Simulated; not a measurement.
## Point defect: Ta on a Hf site in HfO2

Level of theory: DFT PBE, scalar-relativistic, plane waves, PAW. (420 eV cutoff, 2×2×2 k-mesh, Gaussian smearing of 0.01 eV, collinear spin)

Host crystal, relaxed:

```cif
data_structure
_symmetry_space_group_name_H-M 'P 1'
_symmetry_Int_Tables_number 1
_cell_length_a 3.6043
_cell_length_b 3.6043
_cell_length_c 5.2640
_cell_angle_alpha 90.000
_cell_angle_beta 90.000
_cell_angle_gamma 90.000
_cell_volume 68.38
loop_
_atom_site_label
_atom_site_type_symbol
_atom_site_fract_x
_atom_site_fract_y
_atom_site_fract_z
_atom_site_occupancy
Hf1 Hf 0.50000 0.50000 0.50000 1
Hf2 Hf 0.00000 0.00000 0.00000 1
O1 O 0.00000 0.50000 0.69325 1
O2 O 0.50000 0.00000 0.80675 1
O3 O 0.50000 0.00000 0.30675 1
O4 O 0.00000 0.50000 0.19325 1
```

Supercell of 24 atoms, rows in host cell vectors: 2 0 0; 0 2 0; -1 -1 1. Atoms relax at the host's cell from a start displaced at random by 0.05 Å near the defect, so other minima may exist. The cell is small, so energies carry finite-size errors of tenths of an eV. The host's Kohn–Sham gap is 4.67 eV. Atoms are taken from and returned to the elements' standard states.

Spin-orbit coupling is left out, which matters for the bands and energies of heavy elements.

Defect: Ta on a Hf site at (0.500, 0.500, 0.500) of the host cell.

Question: What is the formation energy of the neutral defect?

Answer: 3.41 eV.

Question: Does the neutral defect carry a moment, and how do its surroundings relax?

Answer: It changes the cell's moment by 1.00 μB. The nearest neighbours before are 4 O at 2.07 Å, 4 O at 2.42 Å; after relaxation the atoms near the site are 4 O at 2.02 Å, 2 O at 2.46 Å, 2 O at 2.47 Å; the largest move is 0.14 Å.

Timing: 5 of the runs behind this took 4.2 to 99 s of wall time each (median 16 s), on 1 to 4 threads of Intel Xeon 6975P-C (Granite Rapids) or Intel Xeon Platinum 8259CL (Skylake/Cascade Lake), where recorded. Among them: PBE single point, 4.2 s on 4 threads; PBE relaxation, 99 s on 4 threads. Each time covers all that its run computed. Some machines were shared, so the times are rough. The program was a development build.
